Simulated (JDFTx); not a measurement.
Runs of JDFTx 1.7.0 (patched build) on K2Se. It takes space group Fm-3m (No. 225, cubic). The conventional cell has a = 7.676 Å, b = 7.676 Å, c = 7.676 Å, α = 90.00°, β = 90.00°, γ = 90.00°. Around Se (site symmetry m-3m) lie 8 K at 3.32 Å. K (site symmetry -43m) is surrounded by 4 Se at 3.32 Å. 

```csv
task,level,potentials or basis,cell,smearing,local potential set to -Z/r beyond,further solve for the empty bands,gap on the mesh (eV),pressure (GPa)
single point,LDA,PseudoDojo-SR-LDA-0.4.1-standard with smoothed tails,as given,gaussian 0.1 eV,6 bohr,yes,(b),-1.5
single point,PBEsol,PseudoDojo-SR-PBEsol-0.4.1-standard with smoothed tails,as given,gaussian 0.02 eV,6 bohr,yes,2.06,-0.4
single point,PBE,PseudoDojo-SR-PBE-0.5-standard,"atoms moved at random, drawn with an rms of 0.05 Å",fermi-dirac 0.05 eV,-,yes,2.14,0.5
single point,PBE,PseudoDojo-SR-PBE-0.5-standard,as given,fermi-dirac 0.05 eV,-,yes,(a),0.5
```

Alike in all rows: no spin polarisation; k mesh 6 × 6 × 6; cutoff (eV) 1170.

Question: Fill in the values left out.

Answer: (a) 2.15; (b) 1.90.

Caveats: the empty levels aren't tightly converged.

A k mesh can miss the band edges, and the runs leave out spin-orbit coupling on Se.

Wall-clock times with 3 atoms in the input: LDA single point, 5.3 min on one thread of Arm Neoverse V1; PBEsol single point, 5.9 min on one thread of Arm Neoverse V1; PBE single point (2 runs), 3.9 to 25 min each on one thread of Intel Xeon Platinum 8488C (Sapphire Rapids). This isn't a like-for-like benchmark. The hosts were shared, so the times are rough.
